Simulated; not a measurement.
**TiAu: the effect of functional**

The system is TiAu.

```
CELL_PARAMETERS angstrom
2.96643 0.00000 0.00000
-1.48322 2.56901 0.00000
0.00000 0.00000 4.52345
ATOMIC_POSITIONS crystal
Au 0.33333 0.66667 0.50000
Ti 0.00000 0.00000 0.00000
```

Measurements of this composition are mostly on another form, of space group No. 51.

The cell isn't the ideal one: volume scaled by 0.98.

Alike in all runs:

```yaml
Program: an electronic-structure code
Task: single point
Potentials_or_basis: built-in PAW
k_mesh: 10 × 10 × 6
Occupations: fermi-dirac, width 0.05 eV
Spin: no spin polarisation
```

```tsv
functional	cutoff	pressure (GPa)
LDA	420 eV (not typed: the program's choice for these potentials)	-9.1
PBEsol	420 eV (not typed: the program's choice for these potentials)	-4.9
r2SCAN	500 eV (not typed: the program's choice for these potentials)	?
```

**Question.** What does the run with functional r2SCAN give?

**Answer.** Pressure -0.9 GPa.

Caveats: the PAW data sets come from PBE, with cores solved anew for the run's functional, which leaves a small shift of forces and pressure.

Wall-clock times with 2 atoms in the input: LDA single point, 3.2 s; PBEsol single point, 3.2 s; r2SCAN single point, 9.8 s. They ran on 2 threads of Intel Xeon at 2.5 GHz (Skylake/Cascade Lake). This isn't a like-for-like benchmark. The hosts were shared, and the program was a development build.
